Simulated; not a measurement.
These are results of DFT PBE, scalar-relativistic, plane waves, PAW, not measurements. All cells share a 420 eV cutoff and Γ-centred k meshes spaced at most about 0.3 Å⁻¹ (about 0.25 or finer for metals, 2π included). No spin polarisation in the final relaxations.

These are static total energies at zero pressure.

Compare these two cells of In2SbAs, each relaxed at this level.

A.

```
CELL_PARAMETERS angstrom
3.80168 0.00000 0.00000
0.00000 4.95368 3.12216
0.00000 -4.95368 3.12216
ATOMIC_POSITIONS crystal
In 0.50000 0.36426 0.72536
In 0.50000 0.72536 0.36426
Sb 0.50000 0.10455 0.10455
As 0.00000 0.77118 0.77118
```

B.

```
CELL_PARAMETERS angstrom
2.26795 1.30940 7.41307
-2.26795 1.30940 7.41307
0.00000 -2.61880 7.41307
ATOMIC_POSITIONS crystal
In 0.00486 0.00486 0.00486
In 0.49540 0.49540 0.49540
Sb 0.62448 0.62448 0.62448
As 0.12526 0.12526 0.12526
```

Problem. Which is lower in energy, and by how much?

Solution. B is lower, by 271 meV/atom. A has space group Amm2 (No. 38), 29.4 Å³/atom and no gap on its mesh; B has Sb and As ordered on zinc blende sites, space group R3m (No. 160), 33.0 Å³/atom and no gap. Counting As or Sb atoms around In (for each partner element, those within 1.25 times its shortest distance or 1.15 times the sum of covalent radii, where it is the nearest in units of that sum or under 1.3; a plus sign parts groups by distance over the sum of covalent radii), A has In 4+1 and B has In 4. The lower one is the more open, so pressure narrows the difference. In A, In is surrounded by 2 As at 2.97 Å, 2 Sb at 3.19–3.28 Å, 3 In at 3.41–3.58 Å, 2 In at 3.80 Å and 1 Sb at 3.93 Å; Sb has 2 As at 2.82 Å and 4 In at 3.19–3.28 Å; around As lie 2 Sb at 2.82 Å and 4 In at 2.97 Å. In B, In on its first site has 1 As at 2.68 Å and 3 Sb at 2.82 Å; Sb has 4 In at 2.82–2.87 Å; As is surrounded by 4 In at 2.68–2.74 Å; 1 more site not described. Origin: A was invented; B is a Materials Project cell, relaxed.

These runs have no spin–orbit coupling, which can matter for Sb. The zero gap of R3m may come from the functional, which often closes small gaps. Cells relaxed within their symmetry can be saddle points.

Cost: of two of the runs behind this (PBE cell relaxation; inputs of 4 atoms), the shorter needed 8.2 min of wall time and the longer 10 min, on one thread of Intel Xeon at 2.7 GHz. Launch command: `dft run input.yaml --threads 1 --pin off --max-ram 2560MiB --backend cpu --events-out ev --progress --plain --runs-dir out`. The hosts were shared, so the times are rough. The program was a development build.
